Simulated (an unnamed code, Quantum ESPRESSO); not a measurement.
# KF (Pm-3m): from Born charge to LO-TO splitting

How high does the longitudinal optical mode of KF (Pm-3m) lie, given the transverse one, the Born charge and ε∞?

Method: DFT LDA, scalar-relativistic, plane waves, JTH PAW pseudopotentials, in Quantum ESPRESSO 7.5.

## 1. The relaxed structure

The structure is cubic, space group Pm-3m (No. 221). Conventional cell: a = 3.081 Å, b = 3.081 Å, c = 3.081 Å, α = 90.00°, β = 90.00°, γ = 90.00°. Nearest to K lie 8 F at 2.67 Å. Nearest to F lie 8 K at 2.67 Å. Farther neighbours and most contacts between anions are not listed.

This is the cell after its relaxation at this level of theory, not the database cell from which that began.

## 2. What the response run gave

A linear-response run on the relaxed cell, with the response to an electric field; only its zone-centre results are used. Cutoff 50 Ry, k mesh 8×8×8.

What it wrote:

```text
[banners, grids, parts of the stress and lines that vanish by symmetry left out]
Program PHONON v.7.5
     Reading xml data from directory:

[...]
Exchange-correlation= PW
                           (   1   4   0   0   0   0   0)
[...]
(  10 q-points):
[...]
kinetic-energy cut-off    =      50.0000  Ry
     charge density cut-off    =     250.0000  Ry
     convergence threshold     =      1.0E-18
[...]
Exchange-correlation= PW
                           (   1   4   0   0   0   0   0)
[...]
q = (   0.0000000   0.0000000   0.0000000 )
     49 Sym.Ops. (with q -> -q+G )
     G cutoff =  214.7162  (  13205 G-vectors)     FFT grid: ( 30, 30, 30)
     G cutoff =  171.7730  (   9435 G-vectors)  smooth grid: ( 27, 27, 27)
     number of k points=    35
[...]
Mode symmetry, O_h (m-3m)  point group:
[...]
Dielectric constant
[...]
End of electric fields calculation
          Dielectric constant in cartesian axis
          (       2.309447499      -0.000000000       0.000000000 )
          (       0.000000000       2.309447499      -0.000000000 )
          (       0.000000000       0.000000000       2.309447499 )
          Effective charges (d Force / dE) in cartesian axis without acoustic sum rule applied (asr)
           atom    1  K     Mean Z*:        1.19145
      Ex  (        1.19145        0.00000       -0.00000 )
      Ey  (        0.00000        1.19145       -0.00000 )
      Ez  (       -0.00000        0.00000        1.19145 )
           atom    2  F     Mean Z*:       -1.19259
      Ex  (       -1.19259        0.00000        0.00000 )
      Ey  (        0.00000       -1.19259       -0.00000 )
      Ez  (        0.00000        0.00000       -1.19259 )
          Effective charges Sum: Mean:       -0.00114
[...]
Effective charges (d Force / dE) in cartesian axis with asr applied:
           atom    1  K     Mean Z*:        1.19202
[...]
atom    2  F     Mean Z*:       -1.19202
[...]
Representation #   1 modes #   1   2   3
[...]
End of self-consistent calculation
     Convergence has been achieved
     Representation #   2 modes #   4   5   6
[...]
End of self-consistent calculation
     Convergence has been achieved
[...]
Dielectric constant in cartesian axis
          (       2.309447499      -0.000000000       0.000000000 )
          (       0.000000000       2.309447499      -0.000000000 )
          (       0.000000000       0.000000000       2.309447499 )
          Effective charges (d Force / dE) in cartesian axis without acoustic sum rule applied (asr)
[...]
freq (   3-   4) =        184.5  [cm-1]   --> E_u  X_5' M_5'
     freq (   5-   6) =        236.9  [cm-1]   --> E_u  X_5' M_5'
[...]
Mode symmetry, C_3v (3m)   point group:
[...]
q = (    0.250000000   0.250000000   0.250000000 )
[...]
Mode symmetry, C_3v (3m)   point group:
     freq (   1-   2) =        136.3  [cm-1]   --> E    L_3
     freq (   3-   3) =        169.3  [cm-1]   --> A_1  L_1
     freq (   4-   5) =        207.3  [cm-1]   --> E    L_3
     freq (   6-   6) =        252.2  [cm-1]   --> A_1  L_1
[...]
Mode symmetry, C_2v (mm2)  point group:
[...]
Convergence has been achieved
[...]
Convergence has been achieved
[...]
q = (    0.250000000   0.250000000  -0.500000000 )
[...]
Mode symmetry, C_2v (mm2)  point group:
     freq (   1-   1) =        140.5  [cm-1]   --> B_1  D_3  S_3
     freq (   2-   2) =        150.9  [cm-1]   --> A_1  D_1  S_1
     freq (   3-   3) =        190.1  [cm-1]   --> B_2  D_4  S_4
     freq (   4-   4) =        200.5  [cm-1]   --> A_2  D_2  S_2
     freq (   5-   5) =        207.9  [cm-1]   --> B_2  D_4  S_4
     freq (   6-   6) =        247.7  [cm-1]   --> A_1  D_1  S_1
[...]
Mode symmetry, C_4v (4mm)  point group:
[...]
Representation #   1 mode #   1
[...]
Convergence has been achieved
     Representation #   2 mode #   2
[...]
Convergence has been achieved
     Representation #   3 modes #   3   4
[...]
Convergence has been achieved
     Representation #   4 modes #   5   6
[...]
Convergence has been achieved
[...]
q = (    0.250000000  -0.500000000  -0.500000000 )
[...]
freq (    5) =       7.034780 [THz] =     234.654988 [cm-1]
     freq (    6) =       7.034780 [THz] =     234.654988 [cm-1]
[...]
Mode symmetry, C_4v (4mm)  point group:
     freq (   1-   1) =        137.1  [cm-1]   --> A_1  G_1 D_1
     freq (   2-   3) =        181.2  [cm-1]   --> E    G_5 D_5
     freq (   4-   4) =        197.8  [cm-1]   --> B_2  G_4 D_2'
     freq (   5-   6) =        234.7  [cm-1]   --> E    G_5 D_5
[...]
Mode symmetry, O_h (m-3m)  point group:
[...]
Representation #   1 modes #   1   2   3
[...]
End of self-consistent calculation
     Convergence has been achieved
     Representation #   2 modes #   4   5   6
[...]
End of self-consistent calculation
     Convergence has been achieved
[...]
q = (   -0.500000000  -0.500000000  -0.500000000 )
[...]
freq (    1) =       5.295722 [THz] =     176.646272 [cm-1]
     freq (    2) =       5.295722 [THz] =     176.646272 [cm-1]
     freq (    3) =       5.295722 [THz] =     176.646272 [cm-1]
     freq (    4) =       6.997526 [THz] =     233.412340 [cm-1]
     freq (    5) =       6.997526 [THz] =     233.412340 [cm-1]
     freq (    6) =       6.997526 [THz] =     233.412340 [cm-1]
[...]
Mode symmetry, O_h (m-3m)  point group:
     freq (   1-   3) =        176.6  [cm-1]   --> T_1u G_15  G_4-
     freq (   4-   6) =        233.4  [cm-1]   --> T_2g G_25' G_5+

   JOB DONE.
```

```csv
quantity,value
cell volume Ω (Å³),29.257
mass of K (u),39.098
mass of F (u),18.998
"Born charge of K, raw (e)",1.191
"Born charge of F, raw (e)",-1.193
ε∞,2.309
ω(TO) after the sum rule (cm⁻¹),187.3
```

## 3. The calculation

The charges must sum to zero over the cell; taking off their mean, -0.001 e, leaves Z* = 1.192 e on K. In the polar mode K moves against F, so the reduced mass is μ = 39.10 × 19.00 / 58.10 = 12.786 u.

A longitudinal wave builds up a field that adds to the restoring force: ω(LO)² = ω(TO)² + 4π Z*² / (μ Ω ε∞), in Hartree atomic units. With μ = 23307 electron masses and Ω = 197.44 bohr³ the second term is 1.6802e-06 Ha², or 80932 cm⁻² (1 Ha = 219474.6 cm⁻¹).

So ω(LO) = √(35081 + 80932) = 340.6 cm⁻¹, and by the Lyddane-Sachs-Teller relation ε₀ = ε∞ (ω(LO)/ω(TO))² = 7.64.

## 4. Check against the program

The analysis program adds the same non-analytic term to the full matrix, here for q along (1 0 0).

What it wrote:

```text
[banner, memory and clock lines left out]
Program DYNMAT v.7.5

     Reading Dynamical Matrix from file x.dyn1
     ...Force constants read
     ...epsilon and Z* read

     Polarizability (A^3 units)
     multiply by 0.696145 for Clausius-Mossotti correction
         3.048657    0.000000    0.000000
        -0.000000    3.048657    0.000000
         0.000000   -0.000000    3.048657

     IR activities are in (D/A)^2/amu units

# mode   [cm-1]    [THz]      IR
    1     -0.00   -0.0000    0.0000
    2     -0.00   -0.0000    0.0000
    3      0.00    0.0000    0.0000
    4    187.30    5.6150    2.5640
    5    187.30    5.6150    2.5640
    6    340.61   10.2112    2.5640
```

ε₀ comes from the program's run without a direction of q.

```
    quantity  by hand  program
ω(LO) (cm⁻¹)    340.6    340.6
          ε₀     7.64     7.64
```

## 5. Results

- TO mode: 187.3 cm⁻¹
- LO mode: 340.6 cm⁻¹
- static dielectric constant: 7.638

What this shows: The LO mode of KF (Pm-3m) lies at 341 cm⁻¹, 153 cm⁻¹ above the TO mode; the formula meets the program within 0.1 cm⁻¹, as it must for a cubic crystal with one polar mode. ω(LO)² − ω(TO)² goes with Z*²/ε∞: an error of 5 % in ε∞ would move the LO mode by 5.7 cm⁻¹, and semilocal functionals tend to overestimate ε∞. These are harmonic values at zero temperature, at the volume of this functional, for the structure held cubic; stability elsewhere in the zone is no part of this calculation.

Measured cost of this study's runs, whether or not they are used above (LDA, KF, 2 atoms, k-mesh 8×8×8, cutoff 50 Ry), on shared hosts:

| program | run | q-mesh | hardware | runs | wall time |
| --- | --- | --- | --- | --- | --- |
| Quantum ESPRESSO's pw.x | SCF | – | 2 MPI ranks of Arm Neoverse V2 | 1 | 5.6 s |
| Quantum ESPRESSO's ph.x | phonons by linear response | 4×4×4 | 2 MPI ranks of Arm Neoverse V2 | 1 | 25 min |
| Quantum ESPRESSO's dynmat.x | zone-centre modes, IR and Raman | – | 1 thread of Arm Neoverse V2 | 2 | 0.47 s each |

Each time is that of one step. Some steps read the files of earlier runs, which need not all be listed here.

[Host names and launcher messages were left out of these logs when they were recorded.]

[Logs are printed without paths, hosts, clocks, repeated set-up lines and the standing remarks that a program may print on its own settings, such as how far it seeks lower states.]

[Hosts, paths, dates, database ids (printed as entryN), source tags and the programs' standing remarks are cut or masked in the printed files.]
